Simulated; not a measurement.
## YbCd2Sb2 under changes of volume

One of the cells (29.313 Å³/atom); the others are scaled copies at fixed shape and fractional positions:

```
CELL_PARAMETERS angstrom
4.71767 0.00000 0.00000
-2.35883 4.08562 0.00000
0.00000 0.00000 7.60411
ATOMIC_POSITIONS crystal
Yb 0.00000 0.00000 0.00000
Sb 0.66667 0.33333 0.23355
Sb 0.33333 0.66667 0.76645
Cd 0.66667 0.33333 0.63193
Cd 0.33333 0.66667 0.36807
```

The cell comes from a database or a generator and needn't be the stable form of this composition.

- Program: an electronic-structure code
- Functional: PBE
- Potentials or basis: built-in PAW
- Cutoff: 420 eV (not typed: the program's choice for these potentials)
- k mesh: 7 × 7 × 4
- Occupations: fermi-dirac, width 0.05 eV
- Spin: collinear spin, ferromagnetic start
- Starting moments: [1.0, 0.0, 0.0, 0.0, 0.0] μB

| volume (Å³/atom) | energy over the lowest point (meV/atom) | pressure (GPa) | largest force (eV/Å) |
| --- | --- | --- | --- |
| 27.554 | 13.70 | 2.9 | 0.217 |
| 28.141 | ? | ? | ? |
| 28.727 | 0.97 | 0.7 | 0.088 |
| 29.313 | 0.00 | -0.2 | 0.034 |
| 29.899 | 2.15 | -1.0 | 0.014 |
| 30.486 | 7.08 | -1.7 | 0.058 |
| 31.072 | 14.47 | -2.3 | 0.096 |

Problem. What does the run at 28.141 Å³/atom give?

Solution. Energy over the lowest point 5.40 meV/atom; pressure 1.8 GPa; largest force 0.149 eV/Å.

Worked out: A Birch-Murnaghan fit of order 3 (a polynomial in V^(-2/3)) to the other rows has its minimum at 29.19 Å³/atom with B0 = V·E''(V) = 43 GPa and B' = 4.6 at fixed shape and positions, which overstates the stiffness. It gives 5.39 meV/atom at 28.141 Å³/atom, against the run's 5.40, and -dE/dV = 1.7 GPa, against 1.8.

Energies are extrapolated to zero smearing.

Caveats: without U or exact exchange the f levels are misplaced, which can close gaps and shift moments and volumes; the starting moments weren't kept.

Time and hardware: 7 timed runs behind this (PBE single point; inputs of 5 atoms) needed 25 to 32 s of wall time each (median 28 s), on 2 threads of Arm Neoverse V1. Launch command: `dft run input.yaml --threads 2 --pin off --max-ram 5120MiB --backend cpu --events-out ev --progress --plain --runs-dir out`. The hosts were shared with other jobs. The program was a development build.
